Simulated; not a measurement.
Na2TiSi4H4O13, one structure, two calculations

Cell: a computed structure from the Materials Project (it need not be an observed phase), taken as it stands.

Space group P42_12 (No. 90); a = 7.4300, c = 10.8657 Å.

| site | Wyckoff | site symmetry | x | y | z |
| --- | --- | --- | --- | --- | --- |
| Na | 4d | 2.. | 0.5000 | 0.5000 | 0.1695 |
| Ti | 2c | 4.. | 0.0000 | 0.5000 | 0.2182 |
| Si | 8g | 1 | 0.2599 | 0.8184 | 0.3556 |
| H | 8g | 1 | 0.2229 | 0.6244 | 0.0097 |
| O23 | 8g | 1 | 0.4646 | 0.7479 | 0.3264 |
| O31 | 8g | 1 | 0.1176 | 0.7274 | 0.2632 |
| O39 | 2c | 4.. | 0.0000 | 0.5000 | 0.0573 |
| O41 | 4f | ..2 | 0.2156 | 0.7844 | 0.5000 |
| O45 | 4e | ..2 | 0.3533 | 0.6467 | 0.0000 |

One atom of each set is listed.

First run. Level of theory: DFT, PBE, plane waves and PAW, scalar-relativistic, 420 eV cutoff, Γ-centred 3×3×2 k-points, Fermi–Dirac smearing 0.02 eV.

```csv
site,V_zz (10²¹ V/m²),η
Na,0.66,0.21
Ti,1.77,0.00
Si,-2.38,0.24
H,3.40,0.12
O23,9.36,0.27
O31,6.26,0.37
O39,-0.69,0.00
O41,10.40,0.06
O45,-13.86,0.89
```

Second run. The same atoms and settings, except that the functional is r2SCAN and the cutoff is 500 eV.

Q: Given the first result, estimate the second.

A: 

```csv
site,V_zz,η,change of V_zz
Na,0.68,0.17,+0.02
Ti,2.05,0.00,+0.28
Si,-2.41,0.23,-0.03
H,3.31,0.12,-0.09
O23,9.24,0.27,-0.12
O31,6.18,0.39,-0.08
O39,-0.29,0.00,+0.40
O41,10.25,0.07,-0.15
O45,-14.21,0.88,-0.35
```

The largest change of V_zz is on O39, from -0.69 to -0.29. In per cent, |V_zz| changes by +3 on Na, +16 on Ti, +1 on Si, -3 on H, -58 to +3 on O (all sites that start above 0.5).

The lattice is static: at room temperature water may turn and average the couplings of its hydrogen.
For the first run: The largest force is 0.5 eV/Å, so the atoms aren't at the calculated equilibrium and relaxing them would move these values.
For the second run: The largest force is 0.9 eV/Å, so the atoms aren't at the calculated equilibrium and relaxing them would move these values.

Run times: of two timed runs behind this (inputs of 48 atoms), the shorter needed 1.9 min of wall time and the longer 3.6 min, on one thread of Arm Neoverse V1. Launch command: `dft run input.yaml --threads 1 --pin off --max-ram 2560MiB --backend cpu --events-out ev --progress --plain --runs-dir out`. The hosts were shared, so the times are rough. The program was a development build.
